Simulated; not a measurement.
# O (C2/m): notebook

One crystal, O, is run at these levels: PBEsol; tasks: relaxation of cell and atoms.

All numbers are computed with an electronic-structure code; they aren't measurements. Logs are shortened: lines on timing, memory, paths and dates and some standing lists are left out, and cuts for length are marked.

### 1 Starting point

It takes space group C2/m (No. 12, monoclinic). Conventional cell: a = 5.703 Å, b = 3.325 Å, c = 4.363 Å, α = 90.00°, β = 123.29°, γ = 90.00°. O (site symmetry m) has 1 O at 1.22 Å as nearest neighbours.

### 2 Relaxation of cell and atoms, PBEsol, target pressure 2 GPa, at which the enthalpy is minimised

The input, input.yaml:

```yaml
crystal:
  lattice:
    - [2.8514028533, -1.66241594, 0.0]
    - [2.8514028533, 1.66241594, 0.0]
    - [-2.3944914034, 0.0, 3.6470501824]
  atoms:
    - { symbol: O, position: [0.97454617, 0.97454617, 0.84442598] }
    - { symbol: O, position: [0.02545383, 0.02545383, 0.15557402] }
hamiltonian:
  xc: pbesol
  pseudopotentials: { kind: paw }
kpoints:
  mp_grid: { grid: [10, 10, 7] }
scf:
  occupations: { method: fermi_dirac, width: 0.05 }
output:
  forces: true
  stress: true
  eigenvalues: true
relax:
  f_tol: 0.01
  max_steps: 40
  cell: { stress_tol: 0.05, p_target: 2.0 }
```

Potentials or basis: built-in PAW.

Started as:

```bash
$ dft run input.yaml --threads 2 --pin off --max-ram 5632MiB --backend cpu --events-out ev --progress --plain --runs-dir out
```

Output:

```text
Warning: RAYON_NUM_THREADS=2 ignored (pool sized by the plan → 2); use --threads N
Engine: dft, x86_64-unknown-linux-gnu
Pseudopotentials: kind: paw
Pseudopotential: O, paw, valence charge 6, recommended cutoff 420 eV (normal), O.paw
Functional definition: PBEsol
  exchange = pbesol_x
  correlation = pbesol_c
Crystal: 2 atoms, lattice volume = 34.576 Å³
Basis set: ecut = 420 eV, 687 PW (Γ), exchange–correlation on 48×48×60 points (8 copies of the dense FFT grid, shifted against one another)
Bands: 10, of which v1, the nominal top of the filled ones, is band 6 counted from 1 (5 counted from 0)
Symmetry: 4 space group operations
Space group: C2/m (ITA 12), of the structure as read, at distance tolerance 3.3e-5 Å
k-points: 196 of 700
Non-local potential: O, projectors of the file, l = 0: 2, l = 1: 2, l = 2: 1
PAW form: soft (Blöchl's): semilocal exchange-correlation on the pseudo side does not see the compensation charge
PAW frozen core: O, regenerated for the run's functional, and the local potential with it (the file was generated under x = pbe(κ = 0.804, μ = 0.2195149727645171), c = pbe(β = 0.06672455060314922))
PAW one-centre angular grid: O, 110 points (default); XC on 64 Gauss nodes
Initial density: superposition of atomic densities (neutral atoms: chi_scale 0, normalization atom), corrected by the library's trained network
Initial wavefunctions: pseudopotential atomic-orbital guess
Functional: x = pbesol(κ = 0.804, μ = 0.12345679012345678), c = pbesol(β = 0.046)
SCF iter   1: F=—  HF=-1115.799946 eV  |F-HF|=—  |Δ(HF+E_count)|=         —  Δρ=1.15e-2  dr2=3.01e-2  ethr=1.77e-3  ⟨swp⟩=5.3  Hψ=11663  notcnv=0
preconditioner: auto → LDOS  [metal: Δε(μ)=0.006 eV  Ē_g=14.701 eV  σ=0.050 eV  W_gap=0.03  n_scr=4 (ndim 8)  ℏωp=20.0 eV  f_vac=0.231  D(μ)=6.20/eV (n_scr^D=96)  β→1.0]
SCF iter   2: F=—  HF=-1115.794287 eV  |F-HF|=—  |Δ(HF+E_count)|=   5.66e-3  Δρ=1.23e-2  dr2=1.50e-2  ethr=2.51e-4  ⟨swp⟩=3.0  Hψ=5314  notcnv=0
SCF iter   3: F=—  HF=-1115.794582 eV  |F-HF|=—  |Δ(HF+E_count)|=   2.94e-4  Δρ=1.09e-2  dr2=1.14e-2  ethr=1.25e-4  ⟨swp⟩=2.0  Hψ=2548  notcnv=0
SCF iter   4: F=—  HF=-1115.792867 eV  |F-HF|=—  |Δ(HF+E_count)|=   1.72e-3  Δρ=1.16e-3  dr2=4.88e-4  ethr=9.51e-5  ⟨swp⟩=2.0  Hψ=2361  notcnv=0
SCF iter   5: F=—  HF=-1115.792975 eV  |F-HF|=—  |Δ(HF+E_count)|=   1.08e-4  Δρ=1.69e-4  dr2=4.66e-6  ethr=4.06e-6  ⟨swp⟩=2.3  Hψ=3252  notcnv=0
SCF iter   6: F=—  HF=-1115.792988 eV  |F-HF|=—  |Δ(HF+E_count)|=   1.30e-5  Δρ=2.83e-5  dr2=2.08e-7  ethr=3.88e-8  ⟨swp⟩=2.1  Hψ=2875  notcnv=0
SCF iter   7: F=-1115.792988 eV  HF=-1115.792988 eV  |F-HF|=8.34e-9  |Δ(HF+E_count)|=   3.41e-7  Δρ=8.34e-6  dr2=1.26e-8  ethr=8.33e-10  ⟨swp⟩=5.0  Hψ=8952  notcnv=0
SCF 1 converged in 7 iterations: F = -1115.792988 eV  dr2 = 1.26e-8
relax step   1: F+E_penalty+E_count = -1115.79298789 eV  Δ(F+E_penalty+E_count) = +0.000e0 eV  max|allowed force component| = 7.144e-1 eV/Å  Δτ_max = 0.0000 Å  P = -3.727 GPa  Ω = 34.576 Å³  (7 SCF iters, dr2 threshold 1.00e-7 eV, accepted)
Crystal: 2 atoms, lattice volume = 31.149 Å³
Basis set: ecut = 420 eV, 615 PW (Γ), exchange–correlation on 48×48×60 points (8 copies of the dense FFT grid, shifted against one another)
Initial density: handed on by an earlier stage of this run
Initial wavefunctions: those handed on with the density
iter 1 solved again at ethr=3.22e-4 eV; its pass at ethr=3.10e-3 eV (dr2=3.86e-2 eV) is discarded
SCF iter   1: F=—  HF=-1115.928559 eV  |F-HF|=—  |Δ(HF+E_count)|=         —  Δρ=2.08e-2  dr2=3.86e-2  ethr=3.22e-4  ⟨swp⟩=1.0  Hψ=16069  notcnv=0
preconditioner: auto → LDOS  [metal: Δε(μ)=0.005 eV  Ē_g=14.995 eV  σ=0.050 eV  W_gap=0.02  n_scr=4 (ndim 8)  ℏωp=21.0 eV  f_vac=0.131  D(μ)=4.44/eV (n_scr^D=72)  β→1.0]
SCF iter   2: F=—  HF=-1115.922366 eV  |F-HF|=—  |Δ(HF+E_count)|=   6.19e-3  Δρ=7.38e-3  dr2=6.04e-3  ethr=3.22e-4  ⟨swp⟩=2.1  Hψ=3535  notcnv=0
SCF iter   3: F=—  HF=-1115.921034 eV  |F-HF|=—  |Δ(HF+E_count)|=   1.33e-3  Δρ=3.81e-3  dr2=1.19e-3  ethr=5.03e-5  ⟨swp⟩=2.5  Hψ=3679  notcnv=0
SCF iter   4: F=—  HF=-1115.920890 eV  |F-HF|=—  |Δ(HF+E_count)|=   1.44e-4  Δρ=1.20e-3  dr2=1.59e-4  ethr=9.93e-6  ⟨swp⟩=1.0  Hψ=1960  notcnv=0
SCF iter   5: F=—  HF=-1115.920873 eV  |F-HF|=—  |Δ(HF+E_count)|=   1.72e-5  Δρ=2.92e-4  dr2=2.00e-5  ethr=1.33e-6  ⟨swp⟩=1.0  Hψ=1960  notcnv=0
SCF iter   6: F=—  HF=-1115.920874 eV  |F-HF|=—  |Δ(HF+E_count)|=   1.51e-6  Δρ=5.32e-5  dr2=7.87e-7  ethr=1.67e-7  ⟨swp⟩=2.4  Hψ=3015  notcnv=0
SCF iter   7: F=-1115.920874 eV  HF=-1115.920874 eV  |F-HF|=9.16e-9  |Δ(HF+E_count)|=   4.36e-8  Δρ=1.35e-5  dr2=4.62e-8  ethr=1.67e-9  ⟨swp⟩=5.0  Hψ=9483  notcnv=0
SCF 2 converged in 7 iterations: F = -1115.920874 eV  dr2 = 4.62e-8
[... 178 lines left out ...]
SCF 18 converged in 6 iterations: F = -1116.572276 eV  dr2 = 9.23e-13
relax step  18: F+E_penalty+E_count = -1116.57227556 eV  Δ(F+E_penalty+E_count) = +1.243e-2 eV  max|allowed force component| = 4.182e-3 eV/Å  Δτ_max = 0.0000 Å  P = +1.059 GPa  Ω = 20.173 Å³  stress off target by 1.19e0 GPa  SCF on the basis re-selected at this cell (its energy is not comparable with the rows above)  (6 SCF iters)
basis re-selected at this cell: Δ(F+E_penalty+E_count) = +1.243e-2 eV, ΔP = -0.948 GPa vs the last step (what re-selecting the basis moved, of the pressure what is left beyond the Pulay correction that the steps carried, after the strain that the cell walked since its last selection, with what the two solves' SCF thresholds leave and, on support functions, any second-order correction that the steps lacked; it is no measure of the basis error at this ecutwfc). The dense FFT grid was sized anew with the basis: this SCF ran on 18×18×30 points, the steps before it on 24×24×30, so part of this shift can come from that change (see relax.cell in the input reference). This SCF's stress stands 1.19e0 GPa from its target on what of the cell is left free (relax.cell.stress_tol is 5.00e-2 GPa) and its largest allowed force component is 4.18e-3 eV/Å (relax.f_tol is 1.00e-2 eV/Å): not within both, so this SCF does not close the relaxation
Crystal: 2 atoms, lattice volume = 19.852 Å³
Basis set: ecut = 420 eV, 371 PW (Γ), exchange–correlation on 36×36×60 points (8 copies of the dense FFT grid, shifted against one another)
iter 1 solved again at ethr=4.91e-6 eV; its pass at ethr=3.10e-3 eV (dr2=5.89e-4 eV) is discarded
SCF iter   1: F=—  HF=-1116.571748 eV  |F-HF|=—  |Δ(HF+E_count)|=         —  Δρ=3.48e-3  dr2=5.70e-4  ethr=4.91e-6  ⟨swp⟩=2.0  Hψ=15824  notcnv=0
preconditioner: auto → LDOS  [metal: Δε(μ)=0.017 eV  Ē_g=20.826 eV  σ=0.050 eV  W_gap=0.09  n_scr=2 (ndim 8)  ℏωp=28.9 eV  f_vac=0.091  D(μ)=1.08/eV (n_scr^D=8)  β→1.0]
SCF iter   2: F=—  HF=-1116.571734 eV  |F-HF|=—  |Δ(HF+E_count)|=   1.38e-5  Δρ=8.21e-4  dr2=7.06e-5  ethr=4.75e-6  ⟨swp⟩=2.0  Hψ=2759  notcnv=0
SCF iter   3: F=—  HF=-1116.571697 eV  |F-HF|=—  |Δ(HF+E_count)|=   3.70e-5  Δρ=1.32e-4  dr2=1.86e-6  ethr=5.89e-7  ⟨swp⟩=2.0  Hψ=2745  notcnv=0
SCF iter   4: F=-1116.571697 eV  HF=-1116.571697 eV  |F-HF|=1.13e-8  |Δ(HF+E_count)|=   5.03e-7  Δρ=1.58e-5  dr2=1.99e-8  ethr=1.67e-9  ⟨swp⟩=5.0  Hψ=9468  notcnv=0
SCF 19 converged in 4 iterations: F = -1116.571697 eV  dr2 = 1.99e-8
relax step  19: F+E_penalty+E_count = -1116.57169688 eV  Δ(F+E_penalty+E_count) = +5.787e-4 eV  max|allowed force component| = 1.475e-2 eV/Å  Δτ_max = 0.0232 Å  P = +2.017 GPa  Ω = 19.852 Å³  energy of the carried Pulay correction = +2.735e-3 eV  (4 SCF iters, dr2 threshold 2.00e-7 eV, accepted)
Crystal: 2 atoms, lattice volume = 19.838 Å³
iter 1 solved again at ethr=3.24e-8 eV; its pass at ethr=3.10e-3 eV (dr2=3.88e-6 eV) is discarded
SCF iter   1: F=—  HF=-1116.571628 eV  |F-HF|=—  |Δ(HF+E_count)|=         —  Δρ=2.41e-4  dr2=3.86e-6  ethr=3.24e-8  ⟨swp⟩=2.1  Hψ=14143  notcnv=0
preconditioner: auto → LDOS  [metal: Δε(μ)=0.018 eV  Ē_g=20.831 eV  σ=0.050 eV  W_gap=0.09  n_scr=2 (ndim 8)  ℏωp=28.9 eV  f_vac=0.092  D(μ)=1.08/eV (n_scr^D=8)  β→1.0]
SCF iter   2: F=—  HF=-1116.571618 eV  |F-HF|=—  |Δ(HF+E_count)|=   1.03e-5  Δρ=7.65e-5  dr2=6.70e-7  ethr=3.22e-8  ⟨swp⟩=2.0  Hψ=2744  notcnv=0
SCF iter   3: F=-1116.571618 eV  HF=-1116.571618 eV  |F-HF|=1.15e-9  |Δ(HF+E_count)|=   2.44e-7  Δρ=8.17e-6  dr2=7.13e-9  ethr=1.67e-9  ⟨swp⟩=5.0  Hψ=9285  notcnv=0
SCF 20 converged in 3 iterations: F = -1116.571618 eV  dr2 = 7.13e-9
[... 114 lines left out ...]
Crystal: 2 atoms, lattice volume = 19.694 Å³
iter 1 solved again at ethr=1.67e-9 eV; its pass at ethr=3.10e-3 eV (dr2=2.00e-7 eV) is discarded
SCF iter   1: F=—  HF=-1116.567902 eV  |F-HF|=—  |Δ(HF+E_count)|=         —  Δρ=5.45e-5  dr2=1.98e-7  ethr=1.67e-9  ⟨swp⟩=2.0  Hψ=14179  notcnv=0
preconditioner: auto → LDOS  [metal: Δε(μ)=0.037 eV  Ē_g=20.861 eV  σ=0.050 eV  W_gap=0.18  n_scr=2 (ndim 8)  ℏωp=29.0 eV  f_vac=0.086  D(μ)=1.06/eV (n_scr^D=8)  β→1.0]
SCF iter   2: F=—  HF=-1116.567894 eV  |F-HF|=—  |Δ(HF+E_count)|=   7.84e-6  Δρ=1.67e-5  dr2=3.04e-8  ethr=1.65e-9  ⟨swp⟩=2.0  Hψ=2881  notcnv=0
SCF iter   3: F=-1116.567894 eV  HF=-1116.567894 eV  |F-HF|=2.43e-10  |Δ(HF+E_count)|=   1.10e-8  Δρ=2.26e-6  dr2=6.55e-10  ethr=6.72e-11  ⟨swp⟩=4.0  Hψ=6130  notcnv=0
SCF 34 converged in 3 iterations: F = -1116.567894 eV  dr2 = 6.55e-10
relax step  34: F+E_penalty+E_count = -1116.56789386 eV  Δ(F+E_penalty+E_count) = -2.648e-5 eV  max|allowed force component| = 1.155e-4 eV/Å  Δτ_max = 0.0001 Å  P = +2.001 GPa  Ω = 19.694 Å³  energy of the carried Pulay correction = +2.228e-5 eV  (3 SCF iters, dr2 threshold 8.07e-9 eV, accepted)
iter 1 solved again at ethr=1.76e-7 eV; its pass at ethr=3.10e-3 eV (dr2=2.11e-5 eV) is discarded
SCF iter   1: F=—  HF=-1116.567866 eV  |F-HF|=—  |Δ(HF+E_count)|=         —  Δρ=3.33e-5  dr2=2.42e-8  ethr=1.76e-7  ⟨swp⟩=2.6  Hψ=16402  notcnv=0
SCF iter   2: F=—  HF=-1116.567858 eV  |F-HF|=—  |Δ(HF+E_count)|=   7.87e-6  Δρ=3.55e-6  dr2=6.94e-10  ethr=2.01e-10  ⟨swp⟩=2.0  Hψ=3117  notcnv=0
SCF iter   3: F=—  HF=-1116.567858 eV  |F-HF|=—  |Δ(HF+E_count)|=  8.87e-12  Δρ=5.97e-7  dr2=2.35e-11  ethr=1.00e-12  ⟨swp⟩=6.5  Hψ=9910  notcnv=0
SCF iter   4: F=-1116.567858 eV  HF=-1116.567858 eV  |F-HF|=0.00e0  |Δ(HF+E_count)|=  9.09e-13  Δρ=1.06e-7  dr2=7.85e-13  ethr=1.00e-12  ⟨swp⟩=5.0  Hψ=7160  notcnv=0
SCF 35 converged in 4 iterations: F = -1116.567858 eV  dr2 = 7.85e-13
relax step  35: F+E_penalty+E_count = -1116.56785774 eV  Δ(F+E_penalty+E_count) = +3.612e-5 eV  max|allowed force component| = 4.139e-4 eV/Å  Δτ_max = 0.0000 Å  P = +2.002 GPa  Ω = 19.694 Å³  stress off target by 4.63e-2 GPa  SCF on the basis re-selected at this cell (its energy is not comparable with the rows above)  (4 SCF iters)
basis re-selected at this cell: Δ(F+E_penalty+E_count) = +3.612e-5 eV, ΔP = +0.001 GPa vs the last step (what re-selecting the basis moved, of the pressure what is left beyond the Pulay correction that the steps carried, after the strain that the cell walked since its last selection, with what the two solves' SCF thresholds leave and, on support functions, any second-order correction that the steps lacked; it is no measure of the basis error at this ecutwfc). This SCF's stress stands 4.63e-2 GPa from its target on what of the cell is left free (relax.cell.stress_tol is 5.00e-2 GPa) and its largest allowed force component is 4.14e-4 eV/Å (relax.f_tol is 1.00e-2 eV/Å): within both
SCF converged after 4 iterations
Free energy (F): -1116.567858 eV
Harris-Foulkes:  -1116.567858 eV  (|F-HF|=0.00e0)
Internal energy: -1116.559478 eV  (E = F + TS)
E sigma→0 (E₀):  -1116.563668 eV
Entropy (-TS):   -0.008380 eV (-4.190 meV/atom)
Fermi energy:    4.045328 eV
--- Per-component energies (eV) ---
  E_band       = -81.968978
  E_kinetic    = 342.371507
  E_local      = -813.057330  (includes V_loc(G=0)·N_el)
  E_nonlocal   = 97.285154
  E_hartree    = 271.226596
  E_xc         = -142.191589
  E_vxc        = -182.214685  (∫ρ·V_xc dr)
  E_paw        = -302.425968  (= ΣΔE_a)
  E_vpaw       = -68.811429  (= ΣTr[D̂ρ^β])
  E_aug_tail   = 0.004619  (compensation charges beyond the density's cutoff)
  E_ewald      = -569.843043
  E_core_change = 0.070576  (= ΣΔE_core)
  E_smearing   = -0.008380  (= −TS)
  E_closure    = 0.000000  (closes the sum)
  Σ components = -1116.567858   (vs F -1116.567858, Δ=0.00e0)
--- Forces (eV/Å), atoms counted from 1 ---
  atom   1  O      0.00041390     0.00000000    -0.00027029
  atom   2  O     -0.00041390    -0.00000000     0.00027029
  max |Σ_I F_I| component: 0.00e0 eV/Å
--- Stress (GPa, compression-positive) ---
        1.993027      -0.000000       0.044296
       -0.000000       2.002824       0.000000
        0.044296       0.000000       2.009388
  P = ⅓ Tr σ = 2.0017 GPa (20.017 kbar)
--- Band table (eV; the first three rows and the last of 196) ---
  k-point 0: bands = ["-24.1412", "-11.1782", "-5.3794", "-1.0036", "-1.0012", "5.5798", "5.5957", "14.7314", "14.8051", "16.3047"]
  k-point 1: bands = ["-24.1337", "-11.3193", "-5.1150", "-1.0065", "-1.0056", "5.5917", "5.6019", "12.9995", "15.7141", "16.8376"]
  k-point 2: bands = ["-24.1165", "-11.6059", "-4.5331", "-1.0157", "-1.0119", "5.6165", "5.6174", "11.3690", "15.7656", "17.7346"]
  k-point 195: bands = ["-22.8664", "-9.5753", "-6.0361", "-3.4552", "-1.9910", "1.7568", "4.7737", "14.5511", "18.0584", "18.6924"]
--- Relaxed structure (29 steps of the walk, 26 accepted, 6 SCFs on fresh bases) ---
  F+E_penalty+E_count = -1116.56785774 eV   max|allowed force component| = 4.139e-4 eV/Å   (the final SCF, on the basis selected at the relaxed cell)
  cell:  # Å, volume = 19.6942 Å³
    - [2.097862873874624, -1.2127093392243418, 0.08375175220117209]
    - [2.097862873874624, 1.2127093392243418, 0.08375175220117215]
    - [-1.65457776981709, 3.496554795878783e-17, 3.804521011158001]
  atoms:
    - { symbol: O, position: [0.9443425127924725, 0.9443425127924725, 0.8443220402751817] }
    - { symbol: O, position: [0.055657487207527355, 0.05565748720752736, 0.15567795972481815] }
```

Run time: 25 s. Hardware: 2 threads of Intel Xeon 6975P-C (Granite Rapids), shared host; peak memory 0.4 GiB.

Results:

| Property | Result |
| --- | --- |
| Free energy | -1116.5679 eV |
| Relaxed volume | 9.85 Å³/atom |
| Relaxed cell | a = 2.425 Å, b = 2.425 Å, c = 4.149 Å, α = 108.26°, β = 108.26°, γ = 60.02° |
| Space group after relaxing (to 0.05 Å) | C2/m (No. 12) |
| Energy change on relaxing (the enthalpy is what falls) | -387.4 meV/atom |
| Ionic steps | 32 |
| Pressure after relaxing | 2.0 GPa |
| Band gap on the k mesh | none (metal or under the smearing width) |

Step by step:
| step | energy change (eV) | largest force (eV/Å) | volume (Å³) |
| --- | --- | --- | --- |
| 1 | 0.0000 | 0.8484 | 34.58 |
| 2 | -0.1279 | 1.2270 | 31.15 |
| 3 | -0.2047 | 3.5602 | 27.78 |
| 4 | -0.2734 | 2.5224 | 24.83 |
| 5 | -0.4055 | 0.6918 | 24.21 |
| 6 | -0.4912 | 0.1421 | 23.15 |
| 7 | -0.6122 | 0.1278 | 21.54 |
| 8 | -0.7417 | 0.1434 | 20.39 |
| 9 | -0.7859 | 0.1760 | 20.26 |
| 10 | -0.7912 | 0.0628 | 20.12 |
| 11 | -0.7913 | 0.0461 | 20.13 |
| 12 | -0.7917 | 0.0008 | 20.19 |
| 13 | -0.7919 | 0.0106 | 20.21 |
| 14 | -0.7918 | 0.0011 | 20.18 |
| 15 | -0.7917 | 0.0031 | 20.17 |
| 16 | -0.7793 | 0.0046 | 20.17 |
| 17 | -0.7787 | 0.0147 | 19.85 |
| 18 | -0.7786 | 0.0136 | 19.84 |
| 19 | -0.7788 | 0.0002 | 19.83 |
| 20 | -0.7788 | 0.0007 | 19.83 |
| 21 | -0.7764 | 0.0023 | 19.83 |
| 22 | -0.7759 | 0.0071 | 19.72 |
| 23 | -0.7759 | 0.0020 | 19.73 |
| 24 | -0.7751 | 0.0027 | 19.73 |
| 25 | -0.7751 | 0.0013 | 19.71 |
| 26 | -0.7750 | 0.0014 | 19.71 |
| 27 | -0.7749 | 0.0032 | 19.70 |
| 28 | -0.7749 | 0.0031 | 19.70 |
| 29 | -0.7749 | 0.0057 | 19.69 |
| 30 | -0.7749 | 0.0044 | 19.69 |
| 31 | -0.7749 | 0.0002 | 19.69 |
| 32 | -0.7749 | 0.0005 | 19.69 |

Final structure:
```yaml
crystal:
  lattice:
    - [2.09786, -1.21271, 0.08375]
    - [2.09786, 1.21271, 0.08375]
    - [-1.65458, 0.00000, 3.80452]
  atoms:
    - { symbol: O, position: [0.94434, 0.94434, 0.84432] }
    - { symbol: O, position: [0.05566, 0.05566, 0.15568] }
```

Caveat: the volume moved by over 15 %; spin is off for a triplet molecule; the plane-wave basis is chosen anew once the cell has moved, so the energies of steps on either side of that aren't comparable; the pressure holds a Pulay correction of +1.4 GPa for the finite cutoff; the PAW data sets come from PBE, with cores solved anew for the run's functional, which leaves a small shift of forces and pressure.

[end of part 1 of 2]
